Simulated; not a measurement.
# Ga2O3: La on a Ga site

Computed with a plane-wave PAW code (scalar-relativistic, PAW set soft_2): PBE, no spin polarisation, 420 eV cutoff, k-mesh 2×2×2 shifted by half a step.

The relaxed host crystal (Kohn–Sham gap 2.01 eV):

```xyz
10
Lattice="6.2271 -1.5416 0.0062 6.2271 1.5416 0.0062 -1.3980 0.0000 5.7089" Properties=species:S:1:pos:R:3 pbc="T T T"
Ga    3.2943    0.0000    3.9196
Ga    7.7619    0.0000    1.8018
Ga   11.0472    0.0000    1.1832
Ga    0.0089    0.0000    4.5382
O     5.2374    0.0000    4.2498
O     5.8187    0.0000    1.4716
O     9.6819    0.0000    2.4975
O     1.3743    0.0000    3.2239
O     1.8837    0.0000    0.6255
O     9.1725    0.0000    5.0959
```

Supercell of 40 atoms, rows of the matrix [[0,-1,-1],[-2,1,0],[-2,2,-1]] times the cell vectors; La on a Ga site at (0.341, 0.341, 0.686) in fractions of the cell above. Atoms are relaxed at the host's cell.

Distances from the La atom (Å), by shell of the perfect crystal:

```csv
shell,perfect crystal,"relaxed, charge 0"
3 O,1.97,2.27 (2.25 to 2.29)
1 O,2.04,2.43
2 O,2.11,2.45
2 Ga,3.08,3.18 (3.17 to 3.19)
```

```
charge  gap of the cell on the mesh (eV)           carriers
     0                              3.09  none in the bands
```

On this mesh the host's own supercell has a gap of 2.96 eV.

Formation energy of the neutral defect: -2.23 eV, taking atoms from and to the elements' standard states (no corrections for gases), so it belongs to those chemical potentials alone.

A negative value doesn't mean that the atoms enter by themselves: with the elements as reservoirs, compounds of them would form first.

Relaxed cell at charge 0:

```
Ga2O3 La_Ga charge 0
1.0
    -4.8291   -1.5416   -5.7152
    -6.2271    4.6249   -0.0062
     1.3980    6.1665   -5.7089
La Ga O
1 15 24
Direct
  0.6213 0.6769 0.6470
  0.9116 0.4118 0.4059
  0.1538 0.1616 0.1655
  0.3934 0.9197 0.9234
  0.6033 0.0854 0.0873
  0.8472 0.8345 0.8413
  0.1049 0.5853 0.5866
  0.3520 0.3293 0.3370
  0.4642 0.7111 0.3166
  0.7186 0.4654 0.0819
  0.9689 0.2155 0.8308
  0.1974 0.9778 0.5828
  0.7946 0.0429 0.4163
  0.0355 0.7835 0.1708
  0.2664 0.5221 0.9346
  0.5272 0.2633 0.6741
  0.4764 0.4569 0.7776
  0.7447 0.2492 0.5069
  0.0113 0.9852 0.2590
  0.2473 0.7388 0.0024
  0.7509 0.2627 0.9921
  0.9896 0.0116 0.7486
  0.2814 0.7494 0.5088
  0.4964 0.5030 0.2375
  0.4082 0.9371 0.1525
  0.6562 0.6940 0.9201
  0.9357 0.4202 0.6422
  0.1595 0.1842 0.3993
  0.8654 0.8256 0.5916
  0.0939 0.5663 0.3463
  0.3395 0.3067 0.1089
  0.5899 0.0567 0.8542
  0.0615 0.5963 0.8230
  0.3246 0.3573 0.5589
  0.5787 0.0917 0.3231
  0.8264 0.8590 0.0666
  0.1756 0.1564 0.9364
  0.3906 0.9613 0.6876
  0.7000 0.6496 0.3775
  0.9358 0.3946 0.1769
```

Caveats: semilocal functionals make gaps too small, which shifts levels too; small supercell, so energies and levels can be off by tenths of an eV; only one start was made, so other minima are possible.

La replaces Ga as an isovalent trivalent ion, which fits the absence of carriers in the neutral cell. The main effect is size: La³⁺ is far larger than Ga³⁺, so every listed oxygen shell moves outward, the nearest from 1.97 to about 2.27 Å. The nearest Ga shell moves much less, so the strain is taken up largely by displacement of the adjacent oxygens. The shortest La–O contacts nevertheless remain compressed by the standards of lanthanum oxides.

The negative formation energy probably reflects lanthanum's much stronger affinity for oxygen, which outweighs this elastic cost when both metals are referenced to their elements. The gap of 3.09 eV against 2.96 eV for the host supercell is no evidence of real gap widening: the shifted mesh misses Γ, where the dispersive, Ga 4s-derived conduction band has its minimum, which also explains why both values lie well above 2.01 eV. Whether La prefers this site to the other, tetrahedral Ga site remains open.

Run times: 4 of the runs behind this (inputs of 10 to 40 atoms) needed 5.6 to 80 s of wall time each, on 8 threads of Arm Neoverse V2. For example: PBE single point (40 atoms), 5.6 s; PBE cell relaxation (10 atoms), 30 s; PBE relaxation (40 atoms), 80 s. Launch command: `dft run input.yaml --threads 8 --pin off --max-ram 16384MiB --backend cpu --events-out ev --progress --plain --runs-dir out`. This isn't a like-for-like benchmark. The machines were shared, so the times are rough. The program was a development build.
